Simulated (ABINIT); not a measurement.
# TiRh (P4/mmm) in ABINIT: relaxation of cell and atoms with LDA

Aim: the relaxation of cell and atoms of TiRh with LDA.

Program: ABINIT 10.8.3 (patched build). These are calculated values, not measurements. Logs are shortened: lines on timing, memory, paths and dates and some standing lists are left out, and cuts for length are marked. The log counts tension as positive stress, the text compression.

## Step 1: The crystal as given

It takes space group P4/mmm (No. 123, tetragonal). Conventional cell: a = 2.988 Å, b = 2.988 Å, c = 3.350 Å, α = 90.00°, β = 90.00°, γ = 90.00°. Rh (site symmetry 4/mmm) has 8 Ti at 2.70 Å and 4 Rh at 2.99 Å as nearest neighbours. Around Ti (site symmetry 4/mmm) lie 8 Rh at 2.70 Å and 4 Ti at 2.99 Å.

## Step 2: Relaxation of cell and atoms, LDA

Input file run.abi:

```
# Pseudopotentials
pp_dirpath "./"
pseudos "Rh.LDA_PW-JTH.xml, Ti.LDA_PW-JTH.xml"

# Structure
acell 5.6465016604 5.6465016604 6.3305825175
rprim
     1.0000000000     0.0000000000     0.0000000000
     0.0000000000     1.0000000000     0.0000000000
     0.0000000000     0.0000000000     1.0000000000
ntypat 2
znucl 45 22
natom 2
typat 1 2
chkprim 0
chksymtnons 0
tolsym 1.0e-6
xred
            0.0            0.0            0.0
            1/2            1/2            1/2

# Plane-wave basis
ecut 435.382180 eV
pawecutdg 32.0
ecutsm 0.5

# k points
kptopt 1
ngkpt 7 7 6
nshiftk 1
shiftk 0.0 0.0 0.0

# Exchange and correlation
ixc 7

# Bands and occupations
nband 19
occopt 3
tsmear 0.05 eV

# SCF cycle
nstep 80
tolvrs 1.0e-10

# Output
iomode 3
prteig 0
prtebands 0
prtwf 0
prtden 0

# Relaxation
ionmov 2
optcell 2
ntime 50
tolmxf 2.0e-5
dilatmx 1.08
```

Potentials or basis: JTH PAW LDA v2.0.

On the command line:

```
$ abinit run.abi > log 2>&1
```

run.abo:

```text
.Version 10.8.3 of ABINIT
 Symmetries : space group P4/m m m (#123); Bravais tP (primitive tetrag.)
================================================================================
 Values of the parameters that define the memory need of the present run
     intxc =       0    ionmov =       2      iscf =      17    lmnmax =      18
     lnmax =       6     mgfft =      27  mpssoang =       3    mqgrid =    3001
     natom =       2  nloc_mem =       2    nspden =       1   nspinor =       1
    nsppol =       1      nsym =      16    n1xccc =       1    ntypat =       2
    occopt =       3   xclevel =       1
       mpw =         794          nfft =       15552          nkpt =          40
 PAW method is used; the additional fine FFT grid is defined by:
   mgfftf=        36    nfftf =     36864
================================================================================
================================================================================

--------------------------------------------------------------------------------
------------- Echo of variables that govern the present computation ------------
--------------------------------------------------------------------------------
 -outvars: echo values of preprocessed input variables --------
            acell      5.6465016604E+00  5.6465016604E+00  6.3305825175E+00 Bohr
              amu      1.02905500E+02  4.78800000E+01
          chkprim           0
      chksymtnons           0
          dilatmx      1.08000000E+00
             ecut      1.60000000E+01 Hartree
           ecutsm      5.00000000E-01 Hartree
           ionmov           2
              ixc           7
         kptrlatt        7    0    0      0    7    0      0    0    6
          kptrlen      3.79834951E+01
            natom           2
            nband          19
            ngfft          24      24      27
          ngfftdg          32      32      36
             nkpt          40
            nstep          80
             nsym          16
            ntime          50
           ntypat           2
           occopt           3
          optcell           2
        pawecutdg      3.20000000E+01 Hartree
           prtden           0
        prtebands           0
           prteig           0
            prtwf           0
          spgroup         123
           tolmxf      2.00000000E-05
           tolsym      1.00000000E-06
           tolvrs      1.00000000E-10
           tsmear      1.83746611E-03 Hartree
            typat      1  2
           useylm           1
           xangst      0.0000000000E+00  0.0000000000E+00  0.0000000000E+00
                       1.4939999990E+00  1.4939999990E+00  1.6749999989E+00
            xcart      0.0000000000E+00  0.0000000000E+00  0.0000000000E+00
                       2.8232508302E+00  2.8232508302E+00  3.1652912587E+00
[... 971 lines left out ...]
 reduced coordinates (array xred) for    2 atoms
       0.000000000000      0.000000000000      0.000000000000
       0.500000000000      0.500000000000      0.500000000000
 rms dE/dt=  0.0000E+00; max dE/dt=  0.0000E+00; dE/dt below (all hartree)
    1       0.000000000000      0.000000000000      0.000000000000
    2       0.000000000000      0.000000000000      0.000000000000

 cartesian coordinates (angstrom) at end:
    1      0.00000000000000     0.00000000000000     0.00000000000000
    2      1.46506439857770     1.46506439857770     1.64042079534938

 cartesian forces (hartree/bohr) at end:
    1     -0.00000000000000    -0.00000000000000    -0.00000000000000
    2     -0.00000000000000    -0.00000000000000    -0.00000000000000
 frms,max,avg= 0.0000000E+00 0.0000000E+00   0.000E+00  0.000E+00  0.000E+00 h/b

 cartesian forces (eV/Angstrom) at end:
    1     -0.00000000000000    -0.00000000000000    -0.00000000000000
    2     -0.00000000000000    -0.00000000000000    -0.00000000000000
 frms,max,avg= 0.0000000E+00 0.0000000E+00   0.000E+00  0.000E+00  0.000E+00 e/A
 length scales=  5.537140940259  5.537140940259  6.199892068908 bohr
              =  2.930128797155  2.930128797155  3.280841590699 angstroms
 Fermi (or HOMO) energy (hartree) =   0.48843   Average Vxc (hartree)=  -0.46908
 Eigenvalues (hartree) for nkpt=  40  k points:
 kpt#   1, nband= 19, wtk=  0.00340, kpt=  0.0000  0.0000  0.0000 (reduced coord)
  -2.40974   -1.59787   -1.23246   -1.23012   -1.23012   -0.73499   -0.73011   -0.73011
   0.20418    0.27983    0.28511    0.39086    0.39086    0.41835    0.49986    0.53537
   0.58820    0.59275    0.59275
      occupation numbers for kpt#   1
   2.00000    2.00000    2.00000    2.00000    2.00000    2.00000    2.00000    2.00000
   2.00000    2.00000    2.00000    2.00000    2.00000    2.00000    0.00396    0.00000
   0.00000    0.00000    0.00000
 prteigrs : prtvol=0 or 1, do not print more k-points.

--- !EnergyTerms
iteration_state     : {dtset: 1, itime: 9, icycle: 1, }
comment             : Components of total free energy in Hartree
kinetic             :  2.29133364691175E+01
hartree             :  3.03675576871531E+01
xc                  : -8.40171436700064E+00
Ewald energy        : -1.35245035453146E+02
psp_core            :  7.07898522171336E+00
local_psp           : -1.07058804662546E+02
PAW spherical_terms :  1.98909186433514E+01
internal            : -1.70454756461358E+02
'-kT*entropy'       : -8.49776714169903E-04
total_energy        : -1.70455606238072E+02
total_energy_eV     : -4.63833333913702E+03
...

--- !EnergyTermsDC
iteration_state     : {dtset: 1, itime: 9, icycle: 1, }
comment             : '"Double-counting" decomposition of free energy'
band_energy         : -1.50817880181760E+01
Ewald energy        : -1.35245035453146E+02
psp_core            :  7.07898522171336E+00
xc_dc               : -2.83679743074172E+01
PAW spherical_terms :  1.16105691621825E+00
internal            : -1.70454755640808E+02
'-kT*entropy'       : -8.49776714169903E-04
total_energy_dc     : -1.70455605417522E+02
total_energy_dc_eV  : -4.63833331680872E+03
...

--- !EnergyTermsWithPAWCore
iteration_state     : {dtset: 1, itime: 9, icycle: 1, }
comment             : 'Components of total free energy, including PAW core contributions'
Total energy        : -5.63187667666646E+03
Total energy DC     : -5.63187667584591E+03
Total energy (eV)   : -1.53251171538503E+05
Total energy DC (eV): -1.53251171516175E+05
...

 Cartesian components of stress tensor (hartree/bohr^3)
  sigma(1 1)= -6.65988395E-08  sigma(3 2)=  0.00000000E+00
  sigma(2 2)= -6.65988395E-08  sigma(3 1)=  0.00000000E+00
  sigma(3 3)= -7.72743886E-08  sigma(2 1)=  0.00000000E+00

-Cartesian components of stress tensor (GPa)         [Pressure=  2.0641E-03 GPa]
- sigma(1 1)= -1.95940551E-03  sigma(3 2)=  0.00000000E+00
- sigma(2 2)= -1.95940551E-03  sigma(3 1)=  0.00000000E+00
- sigma(3 3)= -2.27349101E-03  sigma(2 1)=  0.00000000E+00

== END DATASET(S) ==============================================================
================================================================================

 -outvars: echo values of variables after computation  --------
            acell      5.5371409403E+00  5.5371409403E+00  6.1998920689E+00 Bohr
           etotal     -1.7045560542E+02
            fcart     -0.0000000000E+00 -0.0000000000E+00 -0.0000000000E+00
                      -0.0000000000E+00 -0.0000000000E+00 -0.0000000000E+00
           strten     -6.6598839499E-08 -6.6598839513E-08 -7.7274388617E-08
                       0.0000000000E+00  0.0000000000E+00  0.0000000000E+00
           xangst      0.0000000000E+00  0.0000000000E+00  0.0000000000E+00
                       1.4650643986E+00  1.4650643986E+00  1.6404207953E+00
             xred      0.0000000000E+00  0.0000000000E+00  0.0000000000E+00
                       5.0000000000E-01  5.0000000000E-01  5.0000000000E-01
 Calculation completed.
```

Run time: 2.2 min. Hardware: 1 thread of Arm Neoverse V2, shared host; peak memory 0.09 GiB.

What came out:

```
Free energy                            : -4638.3333 eV
Relaxed volume                         : 14.08 Å³/atom
Relaxed cell                           : a = 2.930 Å, b = 2.930 Å, c = 3.281 Å, α = 90.00°, β = 90.00°, γ = 90.00°
Space group after relaxing (to 0.05 Å) : P4/mmm (No. 123)
Energy gained by relaxing              : 33.9 meV/atom
Ionic steps                            : 9
Pressure after relaxing                : 0.0 GPa
Band gap on the k mesh                 : none (metal or under the smearing width)
```

The path:
```csv
step,energy change (eV),largest force (eV/Å),pressure (GPa),volume (Å³)
1,0.0000,0.0000,-11.80,29.91
2,-0.0570,0.0000,-5.05,28.84
3,-0.0678,0.0000,0.48,28.11
4,-0.0678,0.0000,-0.02,28.17
5,-0.0678,0.0000,0.00,28.17
6,-0.0678,0.0000,0.02,28.17
7,-0.0678,0.0000,0.02,28.17
8,-0.0678,0.0000,0.01,28.17
9,-0.0678,0.0000,0.00,28.17
```

Final structure:
```yaml
crystal:
  lattice:
    - [2.93013, 0.00000, 0.00000]
    - [0.00000, 2.93013, 0.00000]
    - [0.00000, 0.00000, 3.28084]
  atoms:
    - { symbol: Rh, position: [0.00000, 0.00000, 0.00000] }
    - { symbol: Ti, position: [0.50000, 0.50000, 0.50000] }
```

LDA usually gives volumes a few per cent too small. Zero-point motion and thermal expansion aren't in these numbers.
